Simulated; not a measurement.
Level of theory: DFT PBEsol, scalar-relativistic, plane waves, PAW.

Plane waves to 420 eV, a k mesh through Γ of 8×8×6 on the computed 4-atom cell and Gaussian smearing (0.02 eV); no spin polarisation.

Structure with the computed forces (eV/Å) in the last three columns:

```xyz
4
Lattice="3.8057 0.0000 0.0000 0.0000 3.8057 0.0000 0.0000 0.0000 5.0819" Properties=species:S:1:pos:R:3:forces:R:3 pbc="T T T" pressure_GPa=1.46
Na    1.9029    1.9029    2.5409    0.0000    0.0000    0.0000
C     0.0000    0.0000    3.1865    0.0000    0.0000   -4.5340
C     0.0000    0.0000    1.8954    0.0000    0.0000    4.5340
Au    0.0000    0.0000    0.0000    0.0000    0.0000    0.0000
```

Stress tensor (GPa, compression positive):

```
-0.84  0.00  0.00
 0.00 -0.84  0.00
 0.00  0.00  6.05
```

Spin–orbit coupling is left out, which can shift energies with elements as heavy as these.

Timing: the PBEsol single point behind this (4 atoms in its input) took 11 s of wall time on one thread (processor not recorded). The program was a development build.
